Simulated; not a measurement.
## ZrO2 with Te replacing O, one structure, two calculations

Cell: a supercell of ZrO2 (space group Pca2_1) built from a Materials Project structure (computed, not necessarily an observed phase), with the ions relaxed around the defect (PBE).

```xyz
48
Lattice="-5.2834 5.0747 5.1011 5.2834 -5.0747 5.1011 5.2834 5.0747 -5.1011" Properties=species:S:1:pos:R:3 pbc="T T T"
Zr   -0.1268    3.5421    3.8732
Zr    5.5511   -1.3071    3.6982
Zr    5.4147    3.7604   -1.3139
Zr    5.3703    3.7488    3.7847
Zr    2.7819    1.3771    3.7799
Zr    2.8467    1.3526   -1.4174
Zr    8.2152    1.9472   -1.1994
Zr    2.7334    6.3771   -1.2843
Zr    5.1538    1.3112    1.2604
Zr   -0.1314    6.3962    1.2211
Zr   -0.1816    1.3193    6.3900
Zr   -0.1997    1.3455    1.2421
Zr    2.5151    3.5492    0.9870
Zr    2.4738    3.7035    6.2486
Zr   -2.8786    3.7635    6.3057
Zr    2.4393   -1.2700    6.4542
O     1.1905    2.2960    2.4594
O     1.3526    2.3277    7.5380
O     1.2559    7.4469    2.5354
O     6.4681    2.3326    2.5683
Te    2.2576    4.5930    3.4591
O     7.3117   -0.4286    3.0966
O     1.9945   -0.4161    3.1905
O     1.9395   -0.4143    8.3039
O     4.6109    0.4152    3.1986
O    -0.7087    5.3398    3.0461
O     4.7597    5.6870    3.2396
O     4.6411    5.4957   -1.9146
O     3.8929    2.6293    2.3842
O     3.9402    2.7638   -2.6346
O     3.9850   -2.1354    2.4741
O    -1.5061    2.6787    2.5706
O     0.7904    4.7343    0.4652
O     5.8367   -0.5176    0.7699
O     0.6163   -0.4012    0.6009
O     0.6387   -0.4169    5.7761
O     4.0879    2.6243   -0.1316
O     4.0673    2.6716    5.0581
O    -1.3954    2.6363    5.1615
O     4.1366   -2.1177    5.1817
O     3.3173    0.3430    0.5153
O     3.2858    0.4266    5.7349
O     3.3802    5.3182    0.4989
O     8.5607    0.5293    0.7934
O     1.3739    2.2452   -0.1503
O     1.2617    2.1900    5.0452
O     1.3586    7.4279   -0.0296
O     6.6893    2.4215    0.0413
```

Sites (sets of like atoms) are named by element and the number of their first atom in this list.

First run. All values are calculated (DFT, PBE, plane waves and PAW, scalar-relativistic, 420 eV cutoff, Γ-centred 3×3×3 k-points, Fermi–Dirac smearing 0.01 eV), not measured.

```
site  atom  V_zz (10²¹ V/m²)     η
 Zr1     1             12.71  0.61
 Zr4     4             -7.72  0.97
 Zr7     7             13.86  0.91
Zr12    12            -10.56  0.82
Zr13    13              8.68  0.59
Zr14    14              5.82  0.20
 O17    17              2.70  0.59
  Te    21             12.51  0.41
 O27    27             -4.27  0.29
 O29    29              2.56  0.87
 O31    31              2.51  0.28
 O32    32              0.70  0.29
 O34    34             -3.08  0.61
 O44    44              2.42  0.82
```

Second run. The same atoms and settings, except that the functional is r2SCAN and the cutoff is 500 eV.

(1) What does the second run give?

Results:

(1) 

```
site  atom    V_zz     η  change of V_zz
 Zr1     1   12.72  0.58           +0.01
 Zr4     4   -7.96  0.93           -0.24
 Zr7     7   14.26  0.88           +0.40
Zr12    12  -10.75  0.83           -0.19
Zr13    13    9.10  0.56           +0.42
Zr14    14    5.97  0.17           +0.15
 O17    17    2.91  0.55           +0.21
  Te    21   11.70  0.56           -0.81
 O27    27   -4.55  0.28           -0.28
 O29    29    2.74  0.88           +0.18
 O31    31    2.58  0.22           +0.07
 O32    32    0.82  0.31           +0.12
 O34    34   -3.09  0.63           -0.01
 O44    44    2.46  0.77           +0.04
```

The largest change of V_zz is on Te, from 12.51 to 11.70. In per cent, |V_zz| changes by 0 to +5 on Zr, 0 to +17 on O, -6 on Te (all sites that start above 0.5). Where |V_zz| stays above 0.1, η moves most on Te, from 0.41 to 0.56. The table leaves out 34 of the 48 sites, with |V_zz| up to 9.77; their tensors move by 0.19 at most along any direction. The statements above cover all sites.

The defect repeats with the cell of 48 atoms, so it feels its images: sites between two images don't show the values beside a lone defect, and zeros or small values of η there can come from the images' arrangement. O and Zr carry a gradient in the pure host already, so the values there aren't the defect's effect alone. Without spin–orbit coupling the gradients at and beside Te can be off by some per cent, at some sites by more.
For the first run: The cell keeps the host's lattice, where the PBE pressure is 10 GPa.
For the second run: The cell keeps the host's lattice, where the r2SCAN pressure is 7 GPa.

Time and hardware: of two timed runs behind this (inputs of 48 atoms), the shorter took 1.9 min of wall time and the longer 4.8 min, on 4 threads of Intel Xeon Platinum 8488C (Sapphire Rapids). Launch command: `dft run input.yaml --threads 4 --pin off --max-ram 8192MiB --backend cpu --events-out ev --progress --plain --runs-dir out`. The machines were shared, and the program was a development build.
